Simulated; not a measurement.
Runs of the program on ZrTiN2. Symmetry: R-3m, No. 166, trigonal system. The conventional cell has a = 3.148 Å, b = 3.148 Å, c = 15.354 Å, α = 90.00°, β = 90.00°, γ = 120.00°. Zr (site symmetry -3m) is surrounded by 6 N at 2.28 Å. Ti (site symmetry -3m) has 6 N at 2.17 Å as nearest neighbours. N (site symmetry 3m) is surrounded by 3 Ti at 2.17 Å and 3 Zr at 2.28 Å. The cell comes from a database or a generator and needn't be the stable form of this composition.

| task | level | potentials or basis | U | k mesh | cutoff (eV) | smearing | basis error allowed | mesh quality | gap on the mesh (eV) | pressure (GPa) | largest force (eV/Å) |
| --- | --- | --- | --- | --- | --- | --- | --- | --- | --- | --- | --- |
| band structure | LDA | all-electron LAPW, scalar-relativistic | - | 10 × 10 × 10 | 300 | fermi-dirac 0.05 eV | 0.002 eV/atom | not flagged | - | -15.8 | 0.22 |
| density of states | PBEsol+U | all-electron LAPW, scalar-relativistic | Ti d U = 6 eV, Zr d U = 6 eV | 10 × 10 × 10 | 302 | fermi-dirac 0.05 eV | 0.002 eV/atom | not flagged | none | (c) | (a) |
| single point | PBEsol | all-electron LAPW, scalar-relativistic | - | 6 × 6 × 6 | 302 | fermi-dirac 0.03 eV | 0.002 eV/atom | coarse | none | -10.5 | 0.26 |
| density of states | PBEsol+U | all-electron LAPW, scalar-relativistic | Ti d U = 2 eV, Zr d U = 2 eV | 10 × 10 × 10 | 302 | fermi-dirac 0.05 eV | 0.002 eV/atom | not flagged | none | -7.8 | 0.20 |
| single point | PBEsol | all-electron LAPW, scalar-relativistic | - | 10 × 10 × 10 | 327 | fermi-dirac 0.05 eV | 0.001 eV/atom | not flagged | none | -10.3 | 0.20 |
| density of states | PBEsol | all-electron PAW datasets made for the crystal | - | 10 × 10 × 10 | 360 | fermi-dirac 0.05 eV | - | not flagged | none | -10.3 | 0.20 |
| density of states | PBEsol+U | all-electron LAPW, scalar-relativistic | Ti d U = 4 eV, Zr d U = 4 eV | 10 × 10 × 10 | 302 | fermi-dirac 0.05 eV | 0.002 eV/atom | not flagged | none | -5.1 | 0.21 |
| density of states | PBEsol+U | all-electron LAPW, scalar-relativistic | Ti d U = 8 eV, Zr d U = 8 eV | 10 × 10 × 10 | 302 | fermi-dirac 0.05 eV | 0.002 eV/atom | not flagged | 0.61 | (b) | 2.19 |
| density of states | PBEsol | all-electron LAPW, scalar-relativistic | - | 10 × 10 × 10 | 302 | fermi-dirac 0.05 eV | 0.002 eV/atom | not flagged | none | -10.3 | 0.20 |
| phonons | PBEsol | all-electron LAPW, scalar-relativistic | - | 10 × 10 × 10 | 319 | fermi-dirac 0.05 eV | 0.002 eV/atom | not flagged | none | - | 0.20 |

Alike in all rows: no spin polarisation; cell as given.

Q: Estimate the missing entries.

A: (a) 0.76; (b) 13.9; (c) 2.3.

Caveats: some runs use coarse meshes; U is the effective U less J, on atomic orbitals that reach past the spheres (some runs); U without spin polarisation on a metal has little footing (some runs); the k mesh is thin for a metal, which can move the energy by tens of meV per atom (some runs); the program warned that the printed levels may be off, so bands, gaps and densities of states are rough (some runs); forces of over 1 eV/Å show positions far from the minimum, so gaps and moduli don't describe the material at rest (some runs); a metal's response needs a denser mesh (some runs).

A k mesh can miss the band edges, and the runs leave out spin-orbit coupling on Zr.

A gap of «none» marks a metal or a gap under the smearing width.

Not every run made on this cell is shown here.

Timing: 10 timed runs behind this needed 10 s to 9.2 min of wall time each (median 44 s), on 2 threads of various AMD EPYC and Arm Neoverse processors. Of these: PBEsol single point (2 runs, 4 atoms), 10 to 35 s each; LDA band structure (4 atoms), 44 s; PBEsol phonon run, 9.2 min. Launch command: `dft run input.yaml --threads 2 --pin off --max-ram 8192MiB --backend cpu --events-out ev --progress --plain --runs-dir out`. This isn't a like-for-like benchmark. The hosts were shared, and the program was a development build.
